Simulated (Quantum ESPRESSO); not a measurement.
A calculation with Quantum ESPRESSO 7.5 of MnRh (native input, structure typed inline):

Contents of pw.in:

```
&CONTROL
  calculation = 'scf'
  prefix = 'pwscf'
  outdir = './tmp'
  pseudo_dir = './pseudo'
  tprnfor = .true.
  tstress = .true.
  disk_io = 'low'
/
&SYSTEM
  ibrav = 0
  nat = 2
  ntyp = 2
  ecutwfc = 45
  ecutrho = 360
  nbnd = 25
  occupations = 'smearing'
  smearing = 'fd'
  degauss = 0.00367493
  nspin = 2
  starting_magnetization(1) = 0.04
  starting_magnetization(2) = 0.2667
/
&ELECTRONS
  conv_thr = 4d-10
  electron_maxstep = 120
  mixing_beta = 0.3
/
ATOMIC_SPECIES
Rh   102.9055 rh_pbesol_v1.4.uspp.F.UPF
Mn    54.9380 mn_pbesol_v1.5.uspp.F.UPF
CELL_PARAMETERS angstrom
   3.0440000000    0.0000000000    0.0000000000
   0.0000000000    3.0440000000    0.0000000000
   0.0000000000    0.0000000000    3.0440000000
ATOMIC_POSITIONS crystal
Rh     0.5000000000    0.5000000000    0.5000000000
Mn     0.0000000000    0.0000000000    0.0000000000
K_POINTS automatic
9 9 9 0 0 0
```

The input pp_density.in:

```
&INPUTPP
  prefix = 'pwscf'
  outdir = './tmp'
  filplot = 'density.dat'
  plot_num = 0
/
&PLOT
  nfile = 1
  filepp(1) = 'density.dat'
  iflag = 3
  output_format = 6
  fileout = 'density.cube'
/
```

The input pp_potential.in:

```
&INPUTPP
  prefix = 'pwscf'
  outdir = './tmp'
  filplot = 'potential.dat'
  plot_num = 11
/
&PLOT
  nfile = 1
  filepp(1) = 'potential.dat'
  iflag = 3
  output_format = 6
  fileout = 'potential.cube'
/
```

The input pp_spin.in:

```
&INPUTPP
  prefix = 'pwscf'
  outdir = './tmp'
  filplot = 'spin.dat'
  plot_num = 6
/
&PLOT
  nfile = 1
  filepp(1) = 'spin.dat'
  iflag = 3
  output_format = 6
  fileout = 'spin.cube'
/
```

Potentials or basis: GBRV 1.5 PBEsol.

Run with:

```console
$ OMP_NUM_THREADS=1 mpirun -n 2 pw.x -nk 2 -in pw.in > pw.out
$ OMP_NUM_THREADS=1 mpirun -n 1 pp.x -in pp_density.in > pp_density.out
$ OMP_NUM_THREADS=1 mpirun -n 1 pp.x -in pp_potential.in > pp_potential.out
$ OMP_NUM_THREADS=1 mpirun -n 1 pp.x -in pp_spin.in > pp_spin.out
```

Question: Write the same calculation in another form: ASE script, structure typed inline.

Answer: As run:

The input run.py:

```python
import numpy as np
from ase.calculators.espresso import Espresso, EspressoProfile
from ase import Atoms

atoms = Atoms(['Rh', 'Mn'],
              cell=[[3.044, 0.0, 0.0], [0.0, 3.044, 0.0], [0.0, 0.0, 3.044]],
              scaled_positions=[[0.5, 0.5, 0.5], [0.0, 0.0, 0.0]],
              pbc=True)
atoms.set_initial_magnetic_moments([0.6, 4.0])

input_data = {
    'control': {'calculation': 'scf', 'prefix': 'pwscf', 'outdir': './tmp', 'tprnfor': True, 'tstress': True, 'disk_io': 'nowf'},
    'system': {'ecutwfc': 45.0, 'ecutrho': 360.0, 'nbnd': 25, 'occupations': 'smearing', 'smearing': 'fd', 'degauss': 0.00367493, 'nspin': 2},
    'electrons': {'conv_thr': 4e-10, 'electron_maxstep': 120, 'mixing_beta': 0.3},
}
pseudopotentials = {'Mn': 'mn_pbesol_v1.5.uspp.F.UPF', 'Rh': 'rh_pbesol_v1.4.uspp.F.UPF'}
profile = EspressoProfile(command='mpirun -n 2 pw.x -nk 2', pseudo_dir='pseudo')
dft = Espresso(profile=profile, input_data=input_data, pseudopotentials=pseudopotentials, kpts=(9, 9, 9), koffset=(0, 0, 0))
atoms.calc = dft

print(f'energy {atoms.get_potential_energy():.8f} eV')
print('forces (eV/A)')
print(np.round(atoms.get_forces(), 6))
print('stress (eV/A^3, Voigt)')
print(np.round(atoms.get_stress(), 8))
print(f'Fermi level {dft.get_fermi_level():.4f} eV')
```

Potentials or basis: GBRV 1.5 PBEsol.

Run with:

```sh
$ OMP_NUM_THREADS=1 python run.py
```

Both were run:

|  | native input, structure typed inline | ASE script, structure typed inline |
| --- | --- | --- |
| Pressure | -10.0 GPa | -10.0 GPa |
| Band gap on the k mesh | none (metal or under the smearing width) | none (metal or under the smearing width) |
| Net moment | 4.08 μB per cell | 4.08 μB per cell |
| Absolute moment | 4.13 μB per cell | 4.13 μB per cell |
| Site moments | Rh +0.50; Mn +3.48 μB | Rh +0.50; Mn +3.48 μB |
| Valence electrons inside the program's atomic spheres | Rh 13.04; Mn 13.47 | Rh 13.04; Mn 13.47 |

Keys that steer only the numerical path or the files written may differ.

Time and hardware: of two timed runs behind this (PBEsol single point; inputs of 2 atoms), the shorter took 36 s of wall time and the longer 44 s, on 2 MPI ranks of Intel Xeon at 2.5 GHz (Skylake/Cascade Lake). The hosts were shared with other jobs.
